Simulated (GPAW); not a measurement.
HfS2: relaxation of cell and atoms with BLYP+D4

The system is HfS2.

```
CELL_PARAMETERS angstrom
3.63966 0.00000 0.00000
-1.81983 3.15204 0.00000
0.00000 0.00000 6.05556
ATOMIC_POSITIONS crystal
Hf 0.00000 0.00000 0.00000
S 0.33333 0.66667 0.23605
S 0.66667 0.33333 0.76395
```

The cell is a database's computed one.

```yaml
Program: GPAW 26.7.0
Task: relaxation of cell and atoms
Functional: BLYP
Dispersion: D4
Potentials_or_basis: PAW data sets generated in the run's folder for this functional
Cutoff: 600 eV
Basis: pw
k_mesh: 6 × 6 × 3
Occupations: fermi-dirac, width 0.05 eV
Spin: no spin polarisation
Eigensolver: davidson
Maxiter: 150
Optimizer: FIRE
Fmax: 0.02 eV/Å
Max_steps: 100
```

* Relaxed volume: 22.25 Å³/atom
* Relaxed cell: a = 3.657 Å, b = 3.657 Å, c = 5.762 Å, α = 90.00°, β = 90.00°, γ = 120.00°
* Space group after relaxing (to 0.05 Å): P-3m1 (No. 164)
* Energy gained by relaxing: 10.8 meV/atom
* Ionic steps: 27
* Pressure after relaxing: 0.0 GPa
* Band gap on the k mesh: 1.01 eV, indirect (least direct gap 1.75 eV)
* Dispersion energy per atom: -0.513 eV

Step by step:
```
step  energy change (eV)  largest force (eV/Å)  pressure (GPa)  volume (Å³)
   1              0.0000                0.4002            1.53        69.47
   2             -0.0044                0.3238            1.07        69.63
   3             -0.0098                0.1901            0.28        69.89
   4             -0.0124                0.0364           -0.62        70.16
   5             -0.0124                0.0830           -1.31        70.31
   6             -0.0128                0.0739           -1.26        70.27
   7             -0.0134                0.0565           -1.16        70.21
   8             -0.0143                0.0317           -1.01        70.11
   9             -0.0152                0.0012           -0.83        69.99
  10             -0.0160                0.0328           -0.62        69.85
  11             -0.0168                0.0681           -0.41        69.69
  12             -0.0175                0.1003           -0.21        69.53
  13             -0.0181                0.1282           -0.02        69.37
  14             -0.0189                0.1484            0.11        69.20
  15             -0.0201                0.1542            0.17        69.04
  16             -0.0217                0.1431            0.13        68.90
  17             -0.0237                0.1131           -0.01        68.77
  18             -0.0257                0.0664           -0.23        68.64
  19             -0.0276                0.0150           -0.47        68.47
  20             -0.0292                0.0195           -0.58        68.20
  21             -0.0310                0.0221           -0.46        67.78
  22             -0.0322                0.0121           -0.09        67.22
  23             -0.0322                0.0496            0.34        66.60
  24             -0.0322                0.0439            0.31        66.61
  25             -0.0323                0.0329            0.24        66.65
  26             -0.0324                0.0180            0.14        66.69
  27             -0.0325                0.0006            0.03        66.74
```

Final structure:
```
Hf S
1.0
     3.65712    0.00000    0.00001
    -1.82856    3.16716   -0.00001
     0.00002   -0.00001    5.76170
Hf S
1 2
Direct
  0.00000 0.00000 0.00000
  0.33333 0.66667 0.25063
  0.66667 0.33333 0.74937
```

Levels at points of the mesh, in eV from the valence-band top:
```csv
k point,band 8,band 9,band 10,band 11,band 12,band 13,band 14,band 15,band 16,band 17
"(0.00, 0.00, 0.00)",-2.94,-2.94,-0.28,-0.28,0.00,1.75,1.75,2.39,5.04,5.04
"(0.50, 0.00, 0.00)",-2.85,-2.60,-2.60,-2.15,-1.54,1.07,3.65,3.70,6.02,6.10
"(0.50, 0.50, 0.00)",-2.85,-2.60,-2.60,-2.15,-1.54,1.07,3.65,3.70,6.02,6.10
```

It took 5.3 min on 1 thread of AMD EPYC 9R45 96-Core Processor (Zen 5), with other jobs on the host, peak memory 0.34 GiB.

Caveat: the real-space grid changes only in steps as the cell moves; spin-orbit coupling is left out, which moves the levels of the heavy elements; an odd mesh through Γ misses points on the zone boundary, where band edges often lie.
